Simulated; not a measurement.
## One input on several machines: PBE with spin-orbit coupling, a 2×2×2 supercell of WO3 (Pm-3m), atoms displaced at random by about 0.04 Å along each cell vector

The runs below are of the program on an Arm Neoverse N1 node (56 of its 64 cores, memory capped at 64 GiB); a node with four NVIDIA GB300 Max-Q cards and 144 Grace (Neoverse V2) cores; a node with four NVIDIA GB200 cards and 144 Grace (Neoverse V2) cores; a node with eight NVIDIA H100 80GB cards and 96 AMD EPYC 7R13 cores; an Intel Xeon 6975P-C node (Granite Rapids, 96 cores, 192 hardware threads, 360 GiB), one at a time and with no other job on the machine; times are wall-clock times from launch to exit. Times and memory are rounded to two significant figures, and ratios are formed from the unrounded values. A row is a single run, so small differences between rows aren't established. System services beside the runs took up to 6 cores (rounded up). Runs with a thread on every core shared the cores with them. Precision is the program's default, which can work at lower precision in parts of a run. Card memory is the largest of readings taken every 0.4 s, so short peaks can be missed, and it isn't given for runs under about 3 s. It shows what a run took, which needn't be the least that it can run in: the program holds more work at once where threads and free memory allow.

Commands are shown without the flags for output files and display.

- atoms: 32
- valence electrons: 256
- cell volume: 441.1 Å³
- cutoff (chosen by the program): 420 eV
- k mesh: 2×2×2
- k points solved: 8
- symmetry operations used (translations within a supercell counted): 1
- plane waves at Γ: 8601
- dense FFT grid: 54×54×54
- bands at the start: 320
- spin: spin-orbit
- first density: superposed atoms

Input used:

```yaml
crystal:
  lattice:
    - [7.612410, 0.000000, 0.000000]
    - [0.000000, 7.612410, 0.000000]
    - [0.000000, 0.000000, 7.612410]
  atoms:
    - { symbol: W, position: [0.000188, 0.005699, -0.004919] }
    - { symbol: O, position: [0.005213, 0.003636, 0.248919] }
    - { symbol: O, position: [0.010616, 0.246908, 0.002166] }
    # ... 28 more atoms, left out here ...
    - { symbol: O, position: [0.753125, 0.502402, 0.492745] }
kpoints:
  mp_grid: { grid: [2, 2, 2] }
hamiltonian:
  xc: pbe
magnetization: { noncollinear: true, spin_orbit: true }
scf:
  occupations: { method: gaussian, width: 0.02 }
  lower_state_search: "off"
```

| machine share | command | wall time | SCF clock | outside it | CPU time | SCF iterations | threads | the cards share | host memory (GiB) | fullest card (GiB) | remarks |
| --- | --- | --- | --- | --- | --- | --- | --- | --- | --- | --- | --- |
| 1 × GB200 | dft run input.yaml --backend cuda --devices 1 | 1.9 s | 0.90 s | 0.98 s | 19 s | 14 | 72 |  | 2.0 |  |  |
| 1 × GB300 | dft run input.yaml --backend cuda --devices 1 | 2.8 s | 1.8 s | 1.1 s | 26 s | 14 | 72 |  | 2.2 |  | closing search 0.34 s |
| 1 × H100 | dft run input.yaml --backend cuda --devices 1 | 3.1 s | 1.4 s | 1.7 s | 17 s | 14 | 48 |  | 1.4 | 16 |  |
| 144 threads, Grace of the GB200 node | dft run input.yaml --backend cpu | 8.8 s | 8.4 s | 0.43 s | 18 min | 14 | 144 |  | 12 |  |  |
| 144 threads, Grace of the GB300 node | dft run input.yaml --backend cpu | 9.0 s | 8.5 s | 0.46 s | 19 min | 14 | 144 |  | 12 |  |  |
| 8 × H100 | dft run input.yaml --backend cuda --devices 8 | 7.1 s | 0.94 s | 6.1 s | 20 s | 14 | 8×8 | k points | 3.0 | 3.5 |  |
| 96 threads, Xeon 6975P-C | dft run input.yaml --backend cpu | 4.6 s | 4.2 s | 0.32 s | 5.5 min | 14 | 96 |  | 11 |  |  |

The SCF clock is the program's own. It runs from the start of the first SCF loop to the final result and holds forces, stress, later SCFs and response steps. Outside it lie start-up, exit and the set-up ahead of the first loop, which depends on the cell and the method.

SCF iterations are those that the program logged, summed over all steps and exchange cycles of a run; an SCF made in search of a lower state can go uncounted.

«closing search a s»: at the SCF's close the program searches for levels that the SCF missed, which took a s of the SCF clock (told where that is 15 % of it or more). Threads written as a×b are a pools of b host workers, as the log lists them; the log's own count of threads can differ.

The machines don't compute alike at the default precision: the logs show emulated matrix products on GB200 and GB300, and some doubles held as pairs of floats on GB300.

The runs on cards also kept host threads busy (see the CPU time), so differences between cards can come from their hosts too.

Among these rows the slowest by wall time (144 threads, Grace of the GB300 node, with 144 threads, Grace of the GB200 node within 5 %) takes 4.8 times as long as the fastest (1 × GB200). The fastest takes under 2 s, so this ratio is rough. Up to 87 % of a wall time lies outside the SCF clock (8 × H100), so the wall times show the speed at the clocked work only in part. On the SCF clock alone the slowest (144 threads, Grace of the GB300 node, with 144 threads, Grace of the GB200 node within 5 %) takes 9.5 times as long as the fastest (1 × GB200). The fastest takes under 2 s, so this ratio is rough.

**Question.** How long does the same input take on 56 threads, Neoverse N1 (taskset -c 8-63 dft run input.yaml --backend cpu --max-ram 64GiB)?

**Answer.** 21 s, in 14 SCF iterations, 2.4 times the time on 144 threads, Grace of the GB300 node; peak host memory 11 GiB.
